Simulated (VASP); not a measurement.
Runs of VASP 6.6.1 on CaF2. It takes space group P4/mmm (No. 123, tetragonal). Conventional cell: a = 3.750 Å, b = 3.750 Å, c = 3.023 Å, α = 90.00°, β = 90.00°, γ = 90.00°. Ca (site symmetry 4/mmm) has 8 F at 2.41 Å as nearest neighbours. Around F (site symmetry mmm) lie 4 Ca at 2.41 Å and 4 F at 2.65 Å. The cell comes from a database or a generator and needn't be the stable form of this composition.

| share of exact exchange | gap on the mesh (eV) | pressure (GPa) |
| --- | --- | --- |
| 0.5 | 11.42 | -3.7 |
| 0.05 | 5.77 | -0.4 |
| 0.1 | 6.39 | (b) |
| 0.2 | (a) | -1.5 |
| 0.4 | 10.15 | -3.0 |
| 0.3 | (c) | -2.3 |
| 0.15 | 7.01 | -1.1 |
| 0.25 | 8.26 | -1.9 |

Alike in all rows: task single point; level PBE0(alpha); potentials or basis VASP PAW PBE potentials, release 64 (Ca_sv, F); no spin polarisation; cell as given; k mesh 4 × 4 × 5; cutoff (eV) 520; smearing fermi-dirac 0.05 eV.

Estimate the missing entries.

(a) 7.64; (b) -0.8; (c) 8.89.

Caveats: the PAW data sets were made with another functional, which shifts forces and pressure a little; an odd mesh through Γ misses points on the zone boundary, where band edges often lie.

Cost: 8 timed runs behind this (PBE0(alpha) single point; inputs of 3 atoms) needed 3.9 to 5.7 min of wall time each (median 5.2 min), on one MPI rank of Intel Xeon 6975P-C (Granite Rapids). Launch command: `mpirun -np 1 vasp_std > vasp.out`. The hosts were shared with other jobs.
